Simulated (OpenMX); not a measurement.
# MgB2 (P6/mmm) in OpenMX: a series of runs

The runs below take MgB2 through single point, with PBE.

All numbers are computed with OpenMX 3.8.5; they aren't measurements. Logs are shortened: lines on timing, memory, paths and dates and some standing lists are left out, and cuts for length are marked.

### 1 The crystal as given

Symmetry: P6/mmm, No. 191, hexagonal system. Conventional cell: a = 2.956 Å, b = 2.956 Å, c = 3.376 Å, α = 90.00°, β = 90.00°, γ = 120.00°. Mg (site symmetry 6/mmm) is surrounded by 12 B at 2.40 Å. B (site symmetry -6m2) has 3 B at 1.71 Å as nearest neighbours.

### 2 Single point, PBE

MgB2.dat reads:

```
System.CurrrentDirectory             ./
System.Name                          MgB2
DATA.PATH                            ./DFT_DATA13
level.of.stdout                      1
level.of.fileout                     0
Species.Number                       2
<Definition.of.Atomic.Species
  Mg  Mg7.0-s3p2d1           Mg_PBE13
  B   B7.0-s2p2d1            B_PBE13
Definition.of.Atomic.Species>

Atoms.Number                         3
Atoms.SpeciesAndCoordinates.Unit     FRAC
<Atoms.SpeciesAndCoordinates
    1  Mg    0.0000000000    0.0000000000    0.0000000000   4.000  4.000
    2  B     0.6666666667    0.3333333333    0.5000000000   1.500  1.500
    3  B     0.3333333333    0.6666666667    0.5000000000   1.500  1.500
Atoms.SpeciesAndCoordinates>

Atoms.UnitVectors.Unit               Ang
<Atoms.UnitVectors
     2.9563060518    0.0000000000    0.0000000000
    -1.4781530259    2.5602361423    0.0000000000
     0.0000000000    0.0000000000    3.3760344313
Atoms.UnitVectors>

scf.XcType                           GGA-PBE
scf.SpinPolarization                 off
scf.ElectronicTemperature            580.226
scf.energycutoff                     500.0
scf.maxIter                          100
scf.EigenvalueSolver                 band
scf.Kgrid                            7 7 7
scf.Mixing.Type                      rmm-diisk
scf.Init.Mixing.Weight               0.05
scf.Min.Mixing.Weight                0.001
scf.Max.Mixing.Weight                0.3
scf.Mixing.History                   25
scf.Mixing.StartPulay                8
scf.criterion                        1.0e-8
scf.stress.tensor                    on
MD.Type                              nomd
```

Potentials or basis: OpenMX 2013 PBE set, Mg7.0-s3p2d1, B7.0-s2p2d1, grid cutoff 500 Ry.

On the command line:

```bash
openmx MgB2.dat -nt 1 > MgB2.std
```

MgB2.out:

```text
Required cutoff energy (Ryd) for 3D-grids = 500.0000
      Used cutoff energy (Ryd) for 3D-grids = 516.5093, 516.5093, 491.0360
  Num. of grids of a-, b-, and c-axes = 35, 35, 45

  Num.Grid1.    35
  Num.Grid2.    35
  Num.Grid3.    45

  Cell_Volume =    172.437926146999 (Bohr^3)
  GridVol     =      0.003128125644 (Bohr^3)
  Cell vectors (bohr) of the grid cell (gtv)
    gtv_a =  0.159617382179,  0.000000000000,  0.000000000000
    gtv_b = -0.079808691090,  0.138232707857,  0.000000000000
    gtv_c =  0.000000000000,  0.000000000000,  0.141772888959
    |gtv_a| =  0.159617382179
    |gtv_b| =  0.159617382183
    |gtv_c| =  0.141772888959

***********************************************************

***********************************************************
                  SCF history at MD= 1
***********************************************************

   SCF=   1  NormRD=  1.000000000000  Uele= -14.409112543838
   SCF=   2  NormRD=  1.901205775668  Uele= -14.420821966321
   SCF=   3  NormRD=  1.872879319225  Uele= -14.422394327279
   SCF=   4  NormRD=  1.027317458711  Uele= -14.468946065822
   SCF=   5  NormRD=  0.578163305922  Uele= -14.497377419660
   SCF=   6  NormRD=  0.324856859510  Uele= -14.513278258987
   SCF=   7  NormRD=  0.196415243309  Uele= -14.522039494569
   SCF=   8  NormRD=  0.125602052553  Uele= -14.526970572117
   SCF=   9  NormRD=  0.025627748123  Uele= -14.533918195019
   SCF=  10  NormRD=  0.001484090087  Uele= -14.536376192950
   SCF=  11  NormRD=  0.000205968542  Uele= -14.536701846210
   SCF=  12  NormRD=  0.000022628620  Uele= -14.536682800468
   SCF=  13  NormRD=  0.000003467254  Uele= -14.536682078733
   SCF=  14  NormRD=  0.000000996823  Uele= -14.536682030040
   SCF=  15  NormRD=  0.000000013379  Uele= -14.536682054747
   SCF=  16  NormRD=  0.000000000681  Uele= -14.536682054274

***********************************************************
        Total energy (Hartree) at MD = 1
***********************************************************

  Uele.        -14.536682054274

  Ukin.         43.130922284293
  UH0.        -711.915056013942
  UH1.           0.053730526395
  Una.         -28.316059384774
  Unl.         -17.669735999606
  Uxc0.         -5.716780652303
  Uxc1.         -5.716780652303
  Ucore.       680.852905202547
  Uhub.          0.000000000000
  Ucs.           0.000000000000
  Uzs.           0.000000000000
  Uzo.           0.000000000000
  Uef.           0.000000000000
  UvdW           0.000000000000
  Utot.        -45.296854689693

  Note:
[... 19 lines left out ...]
  (see also PRB 72, 045121(2005) for the energy contributions)

  Chemical potential (Hartree)      -0.276035315008

[... 24 lines left out ...]
   13    0.32403703564809   0.32403703564809
[... 7 lines left out ...]
    2   -1.80232085044068  -1.80232085044068
    3   -1.80100316352532  -1.80100316352532
    4   -0.57149507338878  -0.57149507338878
    5   -0.55213353195416  -0.55213353195416
    6   -0.40105932443142  -0.40105932443142
    7   -0.35696021944331  -0.35696021944331
    8   -0.27587223616153  -0.27587223616153
    9   -0.00726528542277  -0.00726528542277
   10    0.03948387140181   0.03948387140181
   11    0.14545652238155   0.14545652238155
   12    0.20442474474042   0.20442474474042
   13    0.31419647695855   0.31419647695855
   14    0.33551232935025   0.33551232935025
   [... 26 higher levels ...]

   [... 169 further k-points ...]

   kloop=171
   k1=   0.00000 k2=  -0.00000 k3=   0.00000

    1   -1.80128050049349  -1.80128050049349
    2   -1.80098850645309  -1.80098850645309
    3   -1.80093088558762  -1.80093088558762
    4   -0.75972498459249  -0.75972498459249
    5   -0.39174617568506  -0.39174617568506
    6   -0.25582859257215  -0.25582859257215
    7   -0.25582034297514  -0.25582034297514
    8   -0.20381740464754  -0.20381740464754
    9   -0.01918876504762  -0.01918876504762
   10   -0.01917745409197  -0.01917745409197
   11    0.12084775344835   0.12084775344835
   12    0.13588291090379   0.13588291090379
   13    0.33317418755833   0.33317418755833
   14    0.50828090228025   0.50828090228025
   [... 26 higher levels ...]

***********************************************************
                   Mulliken populations
***********************************************************

  Total spin moment (muB)   0.000000000

                    Up spin      Down spin     Sum           Diff
      1   Mg      4.454836556  4.454836556   8.909673113   0.000000000
      2    B      1.272581722  1.272581722   2.545163444   0.000000000
      3    B      1.272581722  1.272581722   2.545163444   0.000000000

 Sum of MulP: up   =     7.00000 down          =     7.00000
              total=    14.00000 ideal(neutral)=    14.00000

  Decomposed Mulliken populations

    1   Mg          Up spin      Down spin     Sum           Diff
            multiple
  s           0    0.368696286  0.368696286   0.737392573   0.000000000
   sum over m      0.368696286  0.368696286   0.737392573   0.000000000
  s           1    0.012141534  0.012141534   0.024283068   0.000000000
   sum over m      0.012141534  0.012141534   0.024283068   0.000000000
  s           2    0.007264374  0.007264374   0.014528748   0.000000000
   sum over m      0.007264374  0.007264374   0.014528748   0.000000000
   sum over m+mul  0.388102194  0.388102194   0.776204389   0.000000000
  px          0    1.001850742  1.001850742   2.003701483   0.000000000
  py          0    1.001814770  1.001814770   2.003629540   0.000000000
  pz          0    1.001798590  1.001798590   2.003597180   0.000000000
   sum over m      3.005464102  3.005464102   6.010928203   0.000000000
  px          1    0.180239384  0.180239384   0.360478768   0.000000000
  py          1    0.180164094  0.180164094   0.360328189   0.000000000
  pz          1    0.217526400  0.217526400   0.435052800   0.000000000
[... 44 lines left out ...]
   sum over m      0.989871160  0.989871160   1.979742321   0.000000000
  px          1   -0.010659449 -0.010659449  -0.021318898   0.000000000
  py          1   -0.010678497 -0.010678497  -0.021356995   0.000000000
  pz          1   -0.029143689 -0.029143689  -0.058287378   0.000000000
   sum over m     -0.050481635 -0.050481635  -0.100963270   0.000000000
   sum over m+mul  0.939389525  0.939389525   1.878779050   0.000000000
  d3z^2-r^2   0    0.004632046  0.004632046   0.009264093   0.000000000
  dx^2-y^2    0    0.015720792  0.015720792   0.031441585   0.000000000
  dxy         0    0.015718803  0.015718803   0.031437606   0.000000000
  dxz         0    0.007671226  0.007671226   0.015342452   0.000000000
  dyz         0    0.007669973  0.007669973   0.015339946   0.000000000
   sum over m      0.051412841  0.051412841   0.102825681   0.000000000
   sum over m+mul  0.051412841  0.051412841   0.102825681   0.000000000

***********************************************************
       xyz-coordinates (Ang) and forces (Hartree/Bohr)
***********************************************************

<coordinates.forces
  3
    1    Mg     0.00000   0.00000   0.00000   0.000000000038  0.000000000000 -0.000000000000
    2     B     1.47815   0.85341   1.68802  -0.000000412905  0.000158629482  0.000000001069
    3     B    -0.00000   1.70682   1.68802   0.000000412867 -0.000158629482 -0.000000001069
coordinates.forces>

***********************************************************
       Fractional coordinates of the final structure
***********************************************************

     1     Mg     0.00000000000000   0.00000000000000   0.00000000000000
     2      B     0.66666666670000   0.33333333330000   0.50000000000000
     3      B     0.33333333330000   0.66666666670000   0.50000000000000
```

MgB2.std:

```text
*******************************************************
 Welcome to OpenMX   Ver. 3.8.5
 Copyright (C), 2002-2014, T. Ozaki
 OpenMX comes with ABSOLUTELY NO WARRANTY.
 This is free software, and you are welcome to
 redistribute it under the constitution of the GNU-GPL.
*******************************************************
[... 223 lines left out ...]
  Uzs   =       0.000000000000
  Uzo   =       0.000000000000
  Uef   =       0.000000000000
  UvdW  =       0.000000000000
  Utot  =     -45.296854689693

*******************************************************
             MD or geometry opt. at MD = 1
*******************************************************

outputting data on grids to files...

The calculation was normally finished.
```

Run time: 9.1 min. Hardware: 1 thread of Intel Xeon Platinum 8375C at 2.90GHz (Ice Lake), shared host; peak memory 1.1 GiB.

Results:

* Free energy: -1232.5973 eV
* Pressure: 23.5 GPa
* Largest force: 0.008 eV/Å
* Band gap on the k mesh: none (metal or under the smearing width)

Forces in eV/Å, atoms in the order of the input:
```
Mg   0.000  0.000  0.000
B    0.000  0.008  0.000
B    0.000 -0.008  0.000
```

Caveat: the basis of atomic orbitals isn't converged, which shifts pressures, moduli and gaps.

### 3 Single point, PBE

This run uses another cell than the first one, of 8.90 Å³/atom, 1.045 times its volume.

Edit MgB2.dat of step 2 so:

```diff
@@ -21,5 +21,5 @@
 <Atoms.UnitVectors
-     2.9563060518    0.0000000000    0.0000000000
-    -1.4781530259    2.5602361423    0.0000000000
-     0.0000000000    0.0000000000    3.3760344313
+     3.0004365289    0.0000000000    0.0000000000
+    -1.5002182644    2.5984542565    0.0000000000
+     0.0000000000    0.0000000000    3.4264304348
 Atoms.UnitVectors>
```

Potentials or basis: OpenMX 2013 PBE set, Mg7.0-s3p2d1, B7.0-s2p2d1, grid cutoff 500 Ry.

On the command line:

```bash
openmx MgB2.dat -nt 1 > MgB2.std
```

Run time: 7.7 min. Hardware: 1 thread of Intel Xeon Platinum 8375C at 2.90GHz (Ice Lake), shared host; peak memory 1.1 GiB.

Results (log left out):

- Free energy: -1232.7322 eV
- Pressure: 14.1 GPa
- Largest force: 0.009 eV/Å
- Band gap on the k mesh: none (metal or under the smearing width)

Forces in eV/Å, atoms in the order of the input:
```
Mg   0.000  0.000  0.000
B    0.000  0.009  0.000
B    0.000 -0.009  0.000
```

Levels at points of the mesh, in eV from the Fermi level:
```
           k point  band 5  band 6  band 7  band 8  band 9  band 10
(0.00, 0.00, 0.00)   -3.05    0.52    0.52    1.86    6.78     6.78
```

Caveat: the basis of atomic orbitals isn't converged, which shifts pressures, moduli and gaps.
